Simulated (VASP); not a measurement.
Bi2Pt: single point with PBEsol

The system is Bi2Pt.

```
Bi Pt
1.0
     4.02684    0.00000    0.00000
    -2.01342    3.48735    0.00000
     0.00000    0.00000    5.60557
Bi Pt
2 1
Direct
  0.33333 0.66667 0.26612
  0.66667 0.33333 0.73388
  0.00000 0.00000 0.00000
```

Measurements of this composition are mostly on another form, of space group No. 157.

- Program: VASP 6.6.1
- Task: single point
- Functional: PBEsol
- Potentials or basis: VASP PAW PBE potentials, release 64 (Bi_d, Pt)
- Cutoff: 520 eV
- k mesh: 12 × 12 × 8
- Occupations: gaussian, width 0.1 eV
- Spin: no spin polarisation
- Dipole correction: no
- Further INCAR settings: ALGO = Fast; EDIFF = 1e-06; NBANDS = 27

The pressure is -0.1 GPa. The band gap on the k mesh is none (metal or under the smearing width).

Levels at points of the mesh, in eV from the Fermi level:
| k point | band 16 | band 17 | band 18 | band 19 | band 20 | band 21 | band 22 | band 23 | band 24 | band 25 |
| --- | --- | --- | --- | --- | --- | --- | --- | --- | --- | --- |
| (0.00, 0.00, 0.00) | -2.95 | -2.95 | -2.16 | 2.13 | 2.13 | 3.00 | 3.00 | 3.82 | 4.35 | 4.97 |
| (0.50, 0.00, 0.00) | -2.66 | -2.55 | -2.29 | -2.11 | -1.97 | -1.29 | 1.09 | 4.50 | 5.12 | 6.04 |
| (0.00, 0.00, 0.50) | -2.96 | -2.96 | -0.83 | -0.46 | 1.33 | 1.33 | 4.26 | 4.26 | 5.02 | 6.68 |
| (0.50, 0.00, 0.50) | -3.51 | -2.67 | -2.66 | -2.44 | -0.06 | 0.89 | 1.98 | 2.80 | 5.21 | 5.26 |

Run time: 3.9 min on 1 thread of Intel(R) Xeon(R) Platinum 8488C (Sapphire Rapids), on a shared host, peak memory 0.37 GiB.

Caveat: the PAW data sets were made with another functional, which shifts forces and pressure a little; spin-orbit coupling is left out, which moves the levels of the heavy elements.
